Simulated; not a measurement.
**Find the missing element**

Cell vectors (Å):

```
 2.7390  0.0000  0.0000
-1.3695  2.3721  0.0000
 0.0000  0.0000  4.3162
```

```
atom       a       b       c
   X  0.3333  0.6667  0.2500
   X  0.6667  0.3333  0.7500
```

All numbers below come from r²SCAN, all-electron LAPW, scalar-relativistic. k mesh 14×14×8, fine mesh 24×24×12, Fermi-Dirac smearing of 0.100 eV, lines of 0.1 eV, Drude damping 0.03 eV.

Independent-particle optical response of a crystal from Kohn-Sham bands on the fine mesh with a Drude term, no local fields or excitons; Cartesian axes as in the cell vectors.

- Fine mesh: 24, 24, 12
- Line width: 0.1 eV
- Drude damping: 0.03 eV
- Further gaussian width: 0.3 eV

```csv
photon energy (eV),dielectric imag xx
1.2,9.42
2.4,28.21
3.6,36.1
4.8,20
6,8.81
7.2,4.87
8.4,2.91
9.6,3.04
10.8,3.91
12,3.26
13.2,2.59
14.4,2.42
15.6,2.09
16.8,2.97
18,4.89
19.2,4.87
20.4,2.9
21.6,1.8
22.8,1.49
24,1.28
25.2,1.26
26.4,0.8
27.6,0.67
28.8,0.57
30,0.73
```

All X atoms are one element. Which one was computed?

Os; the crystal is Os (P6_3/mmc).

Caveats: these sums move with the mesh, by several per cent and more for small sheets; spectra summed at the mesh points alone; no spin-orbit coupling on heavy atoms.

Time and hardware: the r2SCAN band structure behind this (2 atoms in its input) took 4.1 min of wall time on one thread of Intel Xeon 6975P-C (Granite Rapids), with a peak memory of 1.2 GiB. The command was `dft run input.yaml --threads 1 --pin off --max-ram 3072MiB --backend cpu --events-out ev --progress --plain --runs-dir out`. The host was shared, so the time is rough. The program was a development build.
